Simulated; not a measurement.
**MnPt3: equation of state with PBEsol**

MnPt3:

```
Pt Mn
1.0
     3.90000    0.00000    0.00000
     0.00000    3.90000    0.00000
     0.00000    0.00000    3.90000
Pt Mn
3 1
Direct
  0.50000 0.50000 0.00000
  0.50000 0.00000 0.50000
  0.00000 0.50000 0.50000
  0.00000 0.00000 0.00000
```

```yaml
Program: an electronic-structure code
Task: equation of state
Functional: PBEsol
Potentials_or_basis: built-in PAW
Cutoff: 420 eV
Density_cutoff: 1680 eV
k_mesh: 7 × 7 × 7
Occupations: fermi-dirac, width 0.05 eV
Spin: collinear spin, ferromagnetic start
Starting_moments: "[0.0, 0.0, 0.0, 4.0] μB"
```

```yaml
Equilibrium_volume: 14.53 Å³/atom
Bulk_modulus: 253 GPa
Pressure_derivative_of_the_bulk_modulus: 5.3
```

Energy against volume, from the lowest point:
```tsv
volume (Å³/atom)	energy (meV/atom)
13.940	20.60
14.237	4.88
14.533	0.00
14.830	4.66
15.126	17.73
15.423	38.18
15.720	65.12
```

All runs of the series together: 37 s on 2 threads of Arm Neoverse V1 (shared host).

Spin-orbit coupling is left out, which matters for the levels of Pt.
